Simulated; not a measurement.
**Relaxing Mg2Cu3Si**

Method: DFT PBE, scalar-relativistic, plane waves, PAW. Cutoff 420 eV, Γ-centred k mesh, Gaussian smearing, no spin polarisation in the final step.

A relaxed cell is given with its space group left out.

```xyz
12
Lattice="5.0293 0.0000 0.0000 -2.5147 4.3555 0.0000 0.0000 0.0000 7.9011" Properties=species:S:1:pos:R:3 pbc="T T T"
Mg    0.0000    2.9037    0.4804
Mg    2.5147    1.4518    4.4310
Mg    2.5147    1.4518    7.4207
Mg    0.0000    2.9037    3.4701
Si    0.0000    0.0000    0.0000
Si    0.0000    0.0000    3.9506
Cu    0.0000    1.4668    5.9258
Cu    3.7590    0.7334    1.9753
Cu    1.2703    0.7334    1.9753
Cu    1.2444    3.6221    5.9258
Cu   -1.2444    3.6221    5.9258
Cu    2.5147    2.8887    1.9753
```

Formation energies are uncorrected and refer to the elements' standard structures at the same level.

Question: What space group does it have?

Answer: P6_3/mmc (No. 194). Conventional cell: a = 5.029 Å, c = 7.901 Å. Around Mg lie 9 Cu at 2.85–2.93 Å, 3 Si at 2.94 Å and 4 Mg at 2.99–3.06 Å; Si has 6 Cu at 2.46 Å and 6 Mg at 2.94 Å; Cu has 2 Si at 2.46 Å, 4 Cu at 2.49–2.54 Å and 6 Mg at 2.85–2.93 Å.

Question: How far does it lie from the elements in energy?

Answer: -0.24 eV/atom.

Question: Is it a metal?

Answer: Yes, bands cross the Fermi level on the 12×12×6 mesh.

The final run used a 12×12×6 mesh on its 12-atom cell and 0.10 eV smearing. The k mesh leaves about 4 meV/atom of noise in metals.

Cost: 2 runs of about 6.2 core-minutes in all, on Arm Neoverse V1 (shared hosts).